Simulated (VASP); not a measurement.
In2Au: relaxation of cell and atoms with PBE

In2Au:

```
In Au
1.0
     0.00000    3.14521    3.14521
     3.14521    0.00000    3.14521
     3.14521    3.14521    0.00000
In Au
2 1
Cartesian
  1.5726 1.5726 1.5726
  4.7178 4.7178 4.7178
  0.0000 0.0000 0.0000
```

```json
{
 "Program": "VASP 6.6.1",
 "Task": "relaxation of cell and atoms",
 "Functional": "PBE",
 "Potentials or basis": "VASP PAW PBE potentials, release 64 (In_d, Au)",
 "Cutoff": "600 eV",
 "k mesh": "12 × 12 × 12",
 "Occupations": "gaussian, width 0.1 eV",
 "Spin": "no spin polarisation",
 "Target pressure": "15 GPa",
 "Dipole correction": "no",
 "Further INCAR settings": "ALGO = Fast; EDIFF = 1e-06; IBRION = 2; EDIFFG = -0.008; NSW = 70; ISIF = 3"
}
```

The relaxed volume is 21.02 Å³/atom, the relaxed cell is a = 4.468 Å, b = 4.468 Å, c = 4.468 Å, α = 60.00°, β = 60.00°, γ = 60.00° and the space group after relaxing (to 0.05 Å) is Fm-3m (No. 225). The energy change on relaxing (the enthalpy is what falls) is -27.4 meV/atom. The ionic steps are 7 and the pressure after relaxing is 15.0 GPa. The band gap on the k mesh is none (metal or under the smearing width).

Step by step:
```csv
step,energy change (eV),largest force (eV/Å),pressure (GPa),volume (Å³)
1,0.0000,0.0000,16.83,62.23
2,-0.1949,0.0000,12.32,64.38
3,-0.0807,0.0000,15.32,63.04
4,-0.0937,0.0000,14.68,63.18
5,-0.0873,0.0000,14.87,63.11
6,-0.0840,0.0000,14.91,63.08
7,-0.0823,0.0000,14.99,63.06
```

Final structure:
```
CELL_PARAMETERS angstrom
0.00000 3.15915 3.15915
3.15915 0.00000 3.15915
3.15915 3.15915 0.00000
ATOMIC_POSITIONS crystal
In 0.25000 0.25000 0.25000
In 0.75000 0.75000 0.75000
Au 0.00000 0.00000 0.00000
```

Levels at points of the mesh, in eV from the Fermi level:
```
           k point  band 16  band 17  band 18  band 19  band 20  band 21  band 22
(0.00, 0.00, 0.00)    -5.25     0.73     3.24     3.24     3.24     3.86     3.86
(0.50, 0.00, 0.00)    -5.27    -5.09     0.74     0.74     2.20     2.85     3.78
(0.50, 0.50, 0.00)    -5.32    -4.62    -2.29    -2.29     0.02     2.43     9.63
```

Wall time 3.5 min on 1 thread of Intel(R) Xeon(R) 6975P-C (Granite Rapids) (shared host), peak memory 0.3 GiB.

Caveat: the cell is relaxed towards a set pressure, so the enthalpy falls and the energy may rise. PBE usually gives volumes a little too large and moduli too small.
